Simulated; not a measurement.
# LiC at several levels of theory

One geometry, relaxed with PBE, and single points on it; plane waves with PAW potentials, scalar-relativistic unless the row names spin-orbit coupling. No spin polarisation. Meshes are on the primitive cell of 4 atoms. Gaps are the least over mesh and band path; pressure is positive in compression. Smearing is Gaussian, 0.02 eV.

```cif
data_structure
_symmetry_space_group_name_H-M 'P 1'
_symmetry_Int_Tables_number 1
_cell_length_a 4.0414
_cell_length_b 4.0414
_cell_length_c 4.0414
_cell_angle_alpha 126.650
_cell_angle_beta 106.603
_cell_angle_gamma 96.738
_cell_volume 47.06
loop_
_atom_site_label
_atom_site_type_symbol
_atom_site_fract_x
_atom_site_fract_y
_atom_site_fract_z
_atom_site_occupancy
Li1 Li 0.73804 0.23804 0.50000 1
Li2 Li 0.26196 0.76196 0.50000 1
C1 C 0.13020 0.00000 0.13020 1
C2 C 0.86980 0.00000 0.86980 1
```

```
level cutoff (eV) k mesh gap (eV) pressure (GPa) rough cost with bands (core-min)
  PBE          420   8×8×8      3.31             0.0                               2.2
```

Task: What do r2SCAN, LDA give on the same cell?

Result:
```csv
level,cutoff (eV),k mesh,gap (eV),pressure (GPa),rough cost with bands (core-min)
r2SCAN,500,8×8×8,3.74,-1.2,2.7
LDA,420,8×8×8,3.19,-4.1,2.1
```

Hardware for the timed runs behind this: one thread of Intel Xeon at 2.5 GHz (Skylake/Cascade Lake). The hosts were shared, and the program was a development build.
